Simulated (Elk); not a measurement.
## Al: band structure with PBEsol

Al:

```
CELL_PARAMETERS angstrom
0.00000 2.02481 2.02481
2.02481 0.00000 2.02481
2.02481 2.02481 0.00000
ATOMIC_POSITIONS crystal
Al 0.00000 0.00000 0.00000
```

| Quantity | Value |
| --- | --- |
| Program | Elk 11.2.3 (patched build) |
| Task | band structure |
| Functional | PBEsol |
| Potentials or basis | APW+lo |
| rgkmax | 8 |
| k mesh | 11 × 11 × 11 |
| Occupations | fermi-dirac, width 0.05 eV |
| Spin | no spin polarisation |
| Band path | G-X-W-K-G-L-U-W-L-K |
| Local orbitals added to the species files | ["Al d"] |
| tasks | [0, 21] |
| Muffin-tin radii | Al 2.2 bohr |
| gmaxvr | 14 |
| lmaxapw | 9 |
| lmaxo | 8 |
| nrmtscf | 1.5 |
| nempty | 8 |
| epspot | 1e-06 |
| epsengy | 1e-05 |
| maxscl | 120 |
| tforce | yes |

```json
{"Band gap along the path": "none (metal or under the smearing width)", "Density of states at the Fermi level": "0.55 states/eV per cell"}
```

Levels at the corners of the path, in eV from the Fermi level:
```csv
point,band 4,band 5,band 6,band 7,band 8,band 9
Γ,-11.10,12.56,12.56,12.56,14.01,14.01
X,-2.91,-1.62,5.25,5.55,5.55,8.99
W,-0.85,-0.85,0.16,1.06,15.81,15.81
K,-1.88,-1.36,-0.42,6.52,8.17,15.61
Γ,-11.10,12.56,12.56,12.56,14.01,14.01
L,-4.58,-4.38,11.33,11.33,11.41,11.41
U,-1.88,-1.36,-0.42,6.52,8.17,15.61
W,-0.85,-0.85,0.16,1.06,15.81,15.81
L,-4.58,-4.38,11.33,11.33,11.41,11.41
K,-1.88,-1.36,-0.42,6.52,8.17,15.61
```

Wall time 3.6 s on 2 threads of Arm Neoverse V2, with other jobs on the host, peak memory 0.09 GiB.

Caveat: some core charge leaks from the spheres.
